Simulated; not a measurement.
## Hg2Mo2O7 — ²⁰¹Hg nuclear quadrupole resonance

Cell: a Materials Project structure (computed, not necessarily an observed phase), taken as it stands.

```cif
data_Hg2Mo2O7
_symmetry_space_group_name_H-M 'P2/c'
_symmetry_Int_Tables_number 13
_cell_length_a 6.0332
_cell_length_b 3.9727
_cell_length_c 14.4488
_cell_angle_alpha 90.000
_cell_angle_beta 104.631
_cell_angle_gamma 90.000
loop_
_atom_site_label
_atom_site_type_symbol
_atom_site_symmetry_multiplicity
_atom_site_Wyckoff_symbol
_atom_site_fract_x
_atom_site_fract_y
_atom_site_fract_z
Hg Hg 4 g 0.8547 0.3353 0.4363
Mo Mo 4 g 0.6894 0.9647 0.1845
O9 O 2 e 0.0000 0.0426 0.2500
O11 O 4 g 0.6902 0.5290 0.1961
O15 O 4 g 0.7060 0.0253 0.0693
O17 O 4 g 0.6343 0.9685 0.8312
```

One atom of each set is listed.

Method: Kohn–Sham DFT, PBE, plane waves and PAW, scalar-relativistic, 420 eV cutoff, Γ-centred 4×6×2 k-points, Fermi–Dirac smearing 0.02 eV.

²⁰¹Hg: I = 3/2, Q = 387.0 mb (year-2017 value). Static lattice, zero field.

Question: Predict the zero-field ²⁰¹Hg lines of each site.

Answer: For I = 3/2 there is one line, ν = (|C_Q|/2)(1 + η²/3)^½.

| site | atoms | V_zz (10²¹ V/m²) | C_Q (MHz) | η | line frequencies (MHz) |
| --- | --- | --- | --- | --- | --- |
| Hg | 4 | -49.1 | -459 | 0.14 | 230.3 |

At Hg V_zz points along its bond to O (within 3°).

At this cell the principal stresses reach 5 GPa in size with PBE, which can matter for small gradients. The largest force is 0.7 eV/Å, so the atoms aren't at the calculated equilibrium and relaxing them would move these values. Spin–orbit coupling is left out, which by the program's warning shifts gradients at and beside heavy atoms such as Hg by some per cent, and by up to a factor of two.

Hardware: 1 thread of Arm Neoverse N1 (aarch64; 56 cores open to the job, memory cap 3.0 GiB, no GPU), a shared host with a load of 0.9 a core. Wall time 3.3 min, CPU time 3.3 min, peak memory 1.1 GiB.
